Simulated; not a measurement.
Run this with the Python package of the program (0.2.0) and show what comes out.

Script `lageau.py`:
```python
"""Dispersion, smearing and cutoff parts of the energy of LaGeAu."""

import logging
import sys
import warnings

import dft as az

logging.basicConfig(stream=sys.stdout, format="%(name)s: %(message)s")
log = logging.getLogger("run")
log.setLevel(logging.INFO)

warnings.simplefilter("ignore", az.DeckWarning)

cell = (
    az.Lattice.of([4.462, 0.0, 0.0], [-2.231, 3.8642, 0.0], [0.0, 0.0, 8.1605])
    .atom("La", [0.0, 0.0, 0.0096])
    .atom("La", [0.0, 0.0, 0.5096])
    .atom("Ge", [1 / 3, 2 / 3, 0.7773])
    .atom("Ge", [2 / 3, 1 / 3, 0.2773])
    .atom("Au", [1 / 3, 2 / 3, 0.25])
    .atom("Au", [2 / 3, 1 / 3, 0.75])
)

calculation = (
    cell.calculation()
    .kpoints(4, 4, 2, center="gamma")
    .occupations(az.OccupationsMethod.COLD, width=0.1)
    .mixing("anderson", beta=0.5)
    .scf(tolerance=1e-07, max_iterations=100, lower_state_search="off")
)
with_term = calculation.functional("pbesol", dispersion="d4").basis(380).cutoff_correction(630).run(threads=1).report
without = calculation.functional("pbesol").basis(380).run(threads=1).report
finer = calculation.functional("pbesol").basis(630).run(threads=1).report
removed = az.free_energy_without(with_term, az.EnergyTerm.DISPERSION)
log.info(f"dispersion term            {with_term['components']['e_disp']:.5f} eV")
log.info(f"F less dispersion          {removed:.5f} eV, run without it {without['free_energy_ev']:.5f} eV")
log.info(f"F less smearing term       {az.free_energy_without(without, az.EnergyTerm.SMEARING):.5f} eV")
log.info(f"estimated gain to 630 eV   {with_term['cutoff_correction']['energy_ev']:.5f} eV, found {finer['free_energy_ev'] - without['free_energy_ev']:.5f} eV")
```

```console
$ python lageau.py
run: dispersion term            -1.49677 eV
run: F less dispersion          -46849.06485 eV, run without it -46849.06485 eV
run: F less smearing term       -46849.06588 eV
run: estimated gain to 630 eV   -0.01108 eV, found -0.01082 eV
```

These settings explore the input space; cutoff and mesh may be short of convergence. The cutoff lies under the one recommended for these potentials in some of the runs. Dispersion corrections can be off by several per cent in the lattices of metals, and by several GPa in the pressure at a fixed cell. The mesh is modest for a metal, so energies can be off by several to tens of meV an atom and pressures by half a GPa or more; differences at equal mesh fare better. Spin-orbit coupling, which matters for elements this heavy, is left out. The starting cell is as deposited in a crystallographic database; the results hold for this polymorph, which needn't be the stable one. The script silences the warnings on its input, which a real study should read. It ran for 12 s on 1 thread of Arm Neoverse V2 (shared host), peak memory 0.53 GiB.

(Lines on the test bed's own set-up are left out of the output.)
